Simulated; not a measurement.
Here is a calculation.

The input input.yaml:

```yaml
crystal:
  lattice:
    - [4.1521, 0.0, 0.0]
    - [-2.07605, 3.5958240791, 0.0]
    - [0.0, 0.0, 5.6719]
  atoms:
    - { symbol: Te, position: [0.6666666667, 0.3333333333, 0.75] }
    - { symbol: Te, position: [0.3333333333, 0.6666666667, 0.25] }
    - { symbol: Pd, position: [0.0, 0.0, 0.5] }
    - { symbol: Pd, position: [0.0, 0.0, 0.0] }
hamiltonian:
  xc: pbe
  pseudopotentials: { kind: paw }
kpoints:
  mp_grid: { grid: [7, 7, 5] }
scf:
  occupations: { method: gaussian, width: 0.021 }
output:
  forces: true
  stress: true
  eigenvalues: true
  write_density: true
  write_potential: true
  elf: true
  volumetric_format: npy
```

Potentials or basis: built-in PAW.

Command:

```bash
$ dft run input.yaml --threads 2 --pin off --max-ram 5632MiB --backend cpu --events-out ev --progress --plain --runs-dir out
```

Question: Predict the band gap on the k mesh.

Answer: None (metal or under the smearing width).

Question: What does it give for the pressure?

Answer: 4.7 GPa.

Stress tensor (GPa, compression positive):
```
4.76 0.00 0.00
0.00 4.76 0.00
0.00 0.00 4.45
```

The run has no spin-orbit coupling, so splittings on Te are missing.

Timing: a run of the PBE single point behind this (4 atoms in its input) took 2.5 s on 2 threads of Arm Neoverse V2, with a peak memory of 0.39 GiB. The host was shared, so the time is rough. The program was a development build.
